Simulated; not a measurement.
The system is TaAl3.

```
Ta Al
1.0
    -1.92060    1.92060    4.27010
     1.92060   -1.92060    4.27010
     1.92060    1.92060   -4.27010
Ta Al
1 3
Cartesian
  0.0000 0.0000 4.2701
  1.9206 0.0000 2.1351
  0.0000 1.9206 2.1351
  0.0000 0.0000 0.0000
```

Base run:

- Program: an electronic-structure code
- Functional: r2SCAN
- Potentials or basis: built-in PAW
- Cutoff: 500 eV
- Density cutoff: 2000 eV
- k mesh: 10 × 10 × 10
- Occupations: fermi-dirac, width 0.05 eV
- Spin: spin-orbit coupling, no magnetisation

Its results: band gap on the k mesh none (metal or under the smearing width); pressure -1.1 GPa.

Task: The run is repeated on the same cell with these changes: functional from r2SCAN to PBEsol; cutoff from 500 eV to 420 eV; density cutoff from 2000 eV to 1680 eV. What comes out?

Result: Band gap on the k mesh none (metal or under the smearing width); pressure -1.5 GPa.

Caveats: the PAW data sets come from PBE, with cores solved anew for the run's functional, which leaves a small shift of forces and pressure.

Not every run made on this cell is shown here.

Timing: of two timed runs behind this (inputs of 4 atoms), the shorter needed 35 s of wall time and the longer 67 s, on 2 threads of Arm Neoverse V2 or Intel Xeon Platinum 8259CL (Skylake/Cascade Lake). The hosts were shared with other jobs. The program was a development build.
